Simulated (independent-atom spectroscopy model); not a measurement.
Microprobe k-ratios of Ba₂YCu₃O₇

Material: Ba₂YCu₃O₇, density 6.421 g/cm³ (from a cell in the Crystallography Open Database). Simulated microprobe data: single-scattering Monte Carlo (8000 tracks, Dirac elastic cross sections, Joy-Luo stopping), k-ratios against notional pure-element standards, absorption on the way out, no fluorescence or Coster-Kronig feeding. H to Be give no line. Absorption of lines under 1 keV comes from tables that are poor there, so their k-ratios are uncertain by tens of per cent; lines near an edge of the matrix are ill-defined too.

Beam 20 keV at normal incidence, take-off angle 40°.

| line | mass share (%) | k-ratio | k / mass fraction | escaping fraction | mean depth (nm) |
| --- | --- | --- | --- | --- | --- |
| Ba Lα | 41.2 | 0.362 | 0.88 | 0.89 | 390 |
| Y Lα | 13.3 | 0.0861 | 0.65 | 0.48 | 440 |
| Cu Kα | 28.6 | 0.280 | 0.98 | 0.95 | 330 |
| O Kα | 16.8 | 0.0796 | 0.47 | 0.20 | 480 |

Run: 0.96 s of CPU time on 1 thread of Intel(R) Xeon(R) Processor @ 2.60GHz (shared host), peak memory 0.87 GiB. The time includes the standards where they had not yet been cached.
